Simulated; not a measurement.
Rough cost of magnetic runs on Fe (Im-3m), 2 threads of Arm Neoverse V1, on a shared host.

```
Fe
1.0
     2.88600    0.00000    0.00000
     0.00000    2.88600    0.00000
     1.44300    1.44300    4.32900
Fe
3
Direct
  0.00000 0.00000 0.00000
  0.33333 0.33333 0.33333
  0.66667 0.66667 0.66667
```

| run | functional, mesh | k points solved | bands | iterations | wall time (s) | peak memory (GiB) |
| --- | --- | --- | --- | --- | --- | --- |
| LAPW: parallel moments | r²SCAN, 10×10×10 | 102 | 35 | 16 | 100 | 1.1 |
| PAW: no spin polarisation | r²SCAN, 10×10×10 | 102 | 29 | 8 | 8.2 | 0.47 |
| LAPW: start Fe1↑ Fe2↑ Fe3↓ | r²SCAN, 10×10×10 | 102 | 35 | 49 | 740 | 1.9 |
| PAW: parallel moments | r²SCAN, 10×10×10 | 102 | 35 | 13 | 26 | 0.57 |
| PAW: start Fe1↑ Fe2↑ Fe3↓ | r²SCAN, 10×10×10 | 102 | 35 | 38 | 150 | 1.1 |

**Question.** Roughly how much dearer is an iteration by LAPW than by PAW among the runs with the first row's mesh and spin treatment (collinear)?

**Answer.** About 4 times (medians of wall time over iterations; times from a shared host are rough).
